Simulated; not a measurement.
SrCd, settings compared

Launch command:

```bash
dft run input.yaml --threads 1 --pin off --max-ram 2560MiB --backend cpu --events-out ev --progress --plain --runs-dir out
```

Input:

```yaml
crystal:
  lattice:
    - [4.00395078, 0.0, 0.0]
    - [0.0, 4.00395078, 0.0]
    - [0.0, 0.0, 4.00395078]
  atoms:
    - { symbol: Sr, position: [0.5, 0.5, 0.5] }
    - { symbol: Cd, position: [0.0, 0.0, 0.0] }
  symmetry: { tolerance: 0.0003 }
kpoints:
  mp_grid: { grid: [5, 5, 5], shift: [0, 0, 0] }
magnetization:
  spin_polarized: false
scf:
  occupations: { method: tetrahedron }
hamiltonian:
  pseudopotentials: { kind: paw }
  xc: r2scan
basis:
  ecutwfc: 500
output:
  forces: true
  stress: true
  eigenvalues: true
```

Origin of the cell: a database entry, scaled a little.

Output of this run (shortened):

```
Warning: output.forces, output.stress, relax.cell or npt_langevin: where a Kohn–Sham band that disperses or a degenerate level is filled in part under the method tetrahedron, the forces or th […]
Pseudopotentials: kind: paw
Pseudopotential: Sr, paw, valence charge 10, recommended cutoff 500 eV (meta_gga), Sr.paw
Pseudopotential: Cd, paw, valence charge 20, recommended cutoff 500 eV (meta_gga), Cd.paw
Functional definition: r2SCAN
  exchange = r2scan_x(k0 = k0, k1 = k1, a1 = a1)
  correlation = r2scan_c
Crystal: 2 atoms, lattice volume = 64.190 Å³
Basis set: ecut = 500 eV, 1647 PW (Γ), exchange–correlation on 120×120×120 points (64 copies of the dense FFT grid, shifted against one another)
Bands: 19, of which v1, the nominal top of the filled ones, is band 15 counted from 1 (14 counted from 0)
Symmetry: 48 space group operations
[… 8 lines left out …]
Initial density: superposition of atomic densities (neutral atoms: chi_scale 0, normalization atom), corrected by the library's trained network
Functional: x = r2scan, c = r2scan; τ floored in thin density (d = 2e-4 eV/Å³)
SCF iter   1: F=—  HF=-11823.966586 eV  Δρ=4.28e-3  dr2=1.26e-2  dr2_τ=7.13e-3
SCF iter   2: F=—  HF=-11824.019390 eV  Δρ=2.81e-3  dr2=7.53e-3  dr2_τ=2.81e-4  defer=1
SCF iter   3: F=—  HF=-11824.019020 eV  Δρ=7.60e-4  dr2=8.95e-4  dr2_τ=7.20e-5  defer=1
SCF iter   4: F=—  HF=-11824.018970 eV  Δρ=3.73e-4  dr2=9.47e-5  dr2_τ=5.40e-6  defer=1
SCF iter   5: F=—  HF=-11824.018917 eV  Δρ=1.04e-4  dr2=1.45e-5  dr2_τ=5.79e-7  defer=1
SCF iter   6: F=—  HF=-11824.018908 eV  Δρ=2.17e-5  dr2=2.99e-7  dr2_τ=1.86e-8  defer=1
SCF iter   7: F=-11824.018909 eV  HF=-11824.018909 eV  Δρ=4.75e-6  dr2=1.22e-8  dr2_τ=1.60e-9
SCF 1 converged in 7 iterations: F = -11824.018909 eV  dr2 = 1.22e-8
SCF converged after 7 iterations
Stability not checked: this state was not tested for a lower state beside it, because cold or Methfessel-Paxton smearing, or corrected tetrahedra, fill the levels in a way that the test cannot read (fill_not_monotonic; […]
Free energy (F): -11824.018909 eV
Harris-Foulkes:  -11824.018909 eV  (|F-HF|=3.20e-8)
Internal energy: -11824.013886 eV  (E = F + TS)
E sigma→0 (E₀):  -11824.018909 eV
Entropy (-TS):   -0.005022 eV (-2.511 meV/atom)
Fermi energy:    9.181145 eV
--- Per-component energies (eV) ---
  E_band       = -614.034505
  E_kinetic    = 750.194894
  E_local      = -4454.325153  (includes V_loc(G=0)·N_el)
  E_nonlocal   = 233.216574
  E_hartree    = 1926.278986
  E_xc         = -331.658131
  E_vxc        = -424.261750  (∫ρ·V_xc dr)
  E_paw        = -6819.215016  (= ΣΔE_a)
  E_vpaw       = -598.914908  (= ΣTr[D̂ρ^β])
  E_aug_tail   = 0.000005  (compensation charges beyond the density's cutoff)
  E_vtau       = 27.497347  (kinetic-family band-sum trace: ∫τ·v_τ [+ j·A + Jᵃ·Aᵃ] dr)
  E_ewald      = -3127.795239
  E_core_change = -0.710807  (= ΣΔE_core)
  E_smearing   = -0.005022  (= −TS)
  Σ components = -11824.018909   (vs F -11824.018909, Δ=0.00e0)
--- Forces (eV/Å), atoms counted from 1 ---
  atom   1  Sr    -0.000000    -0.000000    -0.000000
  atom   2  Cd     0.000000     0.000000     0.000000
  max |Σ_I F_I| component: 0.0 eV/Å
--- Stress (GPa, compression-positive) ---
        0.666060       0.000000       0.000000
        0.000000       0.666060       0.000000
        0.000000       0.000000       0.666060
  P = ⅓ Tr σ = 0.6661 GPa (6.661 kbar)
```

The same input was run again with these changes:

1. `hamiltonian.xc` r2scan → pbe
2. `kpoints.mp_grid.grid` [5, 5, 5] → [4, 4, 4]; `hamiltonian.xc` r2scan → revpbe; `scf.initial_density.chi_scale` default → 0.0
3. `kpoints.mp_grid.shift` [0, 0, 0] → [0.5, 0.5, 0.5]
4. `scf.lower_state_search` default → "off"

```
 run        end  SCF iterations  P (GPa)  max force component (eV/Å)  moment (μB)  ΔE(σ→0) (meV/atom)
base  converged               7     0.67                       0.000            –                   0
   1  converged               6     1.23                       0.000            –                   –
   2  converged               7     2.77                       0.000            –                   –
   3  converged               7     0.90                       0.000            –               51.10
   4  converged               7     0.67                       0.000            –                0.00
```

Energies are compared only where functional, datasets, charge and starting cell are the same.

Not properties of the system: run 2 (too coarse or loose: `kpoints.mp_grid.grid` = [4, 4, 4]).

Caveats of the base run: forces and stress under tetrahedra may miss the slope of the energy; the k mesh is coarse if the cell is a metal.

Run 2: forces of this functional can be a tenth off on datasets made under PBE.

Time of the base run: 2 s on 1 thread of Intel(R) Xeon(R) Platinum 8375C CPU @ 2.90GHz (Ice Lake) (shared host), peak memory 0.47 GiB, from the program's own first density.
